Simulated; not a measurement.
**GdAg: how the settings move a single-point run**

Question: which choices in the input matter for GdAg?

Program: an electronic-structure code. Level of theory: reference: DFT, PBE, PAW with the program's default frozen-core files, scalar-relativistic. These are calculated values, not measurements.

## Step 1: The starting structure

Symmetry: Pm-3m, No. 221, cubic system. The conventional cell has a = 3.653 Å, b = 3.653 Å, c = 3.653 Å, α = 90.00°, β = 90.00°, γ = 90.00°. Gd (site symmetry m-3m) is surrounded by 8 Ag at 3.16 Å. Ag (site symmetry m-3m) has 8 Gd at 3.16 Å as nearest neighbours.

As a file:

```cif
data_structure
_symmetry_space_group_name_H-M 'Pm-3m'
_symmetry_Int_Tables_number 221
_cell_length_a 3.6530
_cell_length_b 3.6530
_cell_length_c 3.6530
_cell_angle_alpha 90.000
_cell_angle_beta 90.000
_cell_angle_gamma 90.000
_cell_volume 48.75
loop_
_atom_site_label
_atom_site_type_symbol
_atom_site_symmetry_multiplicity
_atom_site_Wyckoff_symbol
_atom_site_fract_x
_atom_site_fract_y
_atom_site_fract_z
_atom_site_occupancy
Gd1 Gd 1 b 0.50000 0.50000 0.50000 1
Ag1 Ag 1 a 0.00000 0.00000 0.00000 1
```

## Step 2: The reference run

input.yaml reads:

```yaml
crystal:
  lattice:
    - [0.0, 3.653, 3.653]
    - [3.653, 0.0, 0.0]
    - [0.0, 3.653, -3.653]
  atoms:
    - { symbol: Gd, position: [0.5, 0.5, 0.0], spin: 7.0 }
    - { symbol: Gd, position: [0.0, 0.5, 0.5], spin: 7.0 }
    - { symbol: Ag, position: [0.0, 0.0, 0.0] }
    - { symbol: Ag, position: [0.5, 0.0, 0.5] }
magnetization:
  spin_polarized: true
kpoints:
  mp_grid: { grid: [6, 8, 6] }
scf:
  occupations: { method: fermi_dirac, width: 0.1 }
hamiltonian:
  xc: pbe
  pseudopotentials: { kind: paw }
output:
  forces: true
  stress: true
  eigenvalues: true
  populations: true
```

Command:

```bash
$ dft run input.yaml --threads 2 --pin off --max-ram 6144MiB --backend cpu --events-out ev --progress --plain --runs-dir out
```

## Step 3: Changed: mp_grid.shift [0.5, 0.5, 0.5]

input.yaml, as its differences from that of step 2:

```diff
@@ -13,3 +13,3 @@
 kpoints:
-  mp_grid: { grid: [6, 8, 6] }
+  mp_grid: { grid: [6, 8, 6], shift: [0.5, 0.5, 0.5] }
 scf:
@@ -24 +24,5 @@
   populations: true
+  write_density: true
+  write_potential: true
+  elf: true
+  volumetric_format: npy
```

Q: Predict the outcome of this session. Wanted: for each run, ending; energy change; pressure; abs. moment; force.

**Answer**, as computed:

```tsv
run	ending	energy change	pressure (GPa)	abs. moment (μB)	force (eV/Å)	cycles	time
reference	converged	0	1.8	14.34	0.00	11	14 s
1: mp_grid.shift [0.5, 0.5, 0.5]	converged	+2.2 meV/atom	1.9	14.40	0.00	11	7.8 s
```

Times don't compare one to one where runs were asked for different outputs or read a saved state (see the inputs); cycles may leave out searches for a lower state.

Residual by cycle in the longest SCF loop of each run; runs are numbered as in the table. The quantity is the density residual dr2, in eV.

```tsv
cycle	reference	run 1
1	6.76	6.77
2	1.36	1.35
3	0.208	0.209
4	0.103	0.103
5	0.0239	0.0239
6	0.00208	0.00215
7	2.5e-4	2.7e-4
8	4.1e-6	4.2e-6
9	3.8e-7	6.3e-7
10	3.6e-8	1.0e-7
11	2.3e-9	4.2e-8
```

What this shows: Changing the k-point mesh moves the energy by +2.2 meV/atom, and the absolute moment goes from 14.34 to 14.40 μB. Sampling errors of the energy have no fixed sign.

Run times: of two timed runs behind this (inputs of 4 atoms), the shorter took 7.8 s of wall time and the longer 14 s, on 2 threads of Intel Xeon Platinum 8488C (Sapphire Rapids). The hosts were shared with other jobs. The program was a development build.
